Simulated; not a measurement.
Crystal: InRh.

```xyz
2
Lattice="3.1960 0.0000 0.0000 0.0000 3.1960 0.0000 0.0000 0.0000 3.1960" Properties=species:S:1:pos:R:3 pbc="T T T"
In    1.5980    1.5980    1.5980
Rh    0.0000    0.0000    0.0000
```

* Program: an electronic-structure code
* Task: relaxation of cell and atoms
* Functional: BLYP
* Potentials or basis: built-in PAW
* Cutoff: 420 eV (not typed: the program's choice for these potentials)
* k mesh: 8 × 8 × 8
* Occupations: fermi-dirac, width 0.05 eV
* Spin: no spin polarisation

At the start: volume 16.32 Å³/atom.

Problem. Where does the relaxation end?

Solution. It ends after 6 steps and the volume is 17.94 Å³/atom (+9.9 %); space group Pm-3m (No. 221, to 0.05 Å).

Step by step:
| step | energy change (eV) | largest force (eV/Å) | volume (Å³) |
| --- | --- | --- | --- |
| 1 | 0.0000 | 0.0000 | 32.65 |
| 2 | -0.1054 | 0.0000 | 37.66 |
| 3 | -0.1351 | 0.0000 | 36.23 |
| 4 | -0.1365 | 0.0000 | 35.84 |
| 5 | -0.1365 | 0.0000 | 35.88 |
| 6 | -0.1379 | 0.0000 | 35.88 |

Final structure:
```
CELL_PARAMETERS angstrom
3.29837 0.00000 0.00000
0.00000 3.29837 0.00000
0.00000 0.00000 3.29837
ATOMIC_POSITIONS crystal
In 0.50000 0.50000 0.50000
Rh 0.00000 0.00000 0.00000
```

Caveat: the plane-wave basis is chosen anew once the cell has moved, so the energies of steps on either side of that aren't comparable; the PAW data sets come from PBE, with cores solved anew for the run's functional, which leaves a small shift of forces and pressure.

Run time: the BLYP cell relaxation behind this (2 atoms in its input) took 5.3 s (wall time) on 2 threads of Intel Xeon Platinum 8259CL (Skylake/Cascade Lake), with a peak memory of 0.4 GiB. The command was `dft run input.yaml --threads 2 --pin off --max-ram 5632MiB --backend cpu --events-out ev --progress --plain --runs-dir out`. The host was shared with other jobs. The program was a development build.
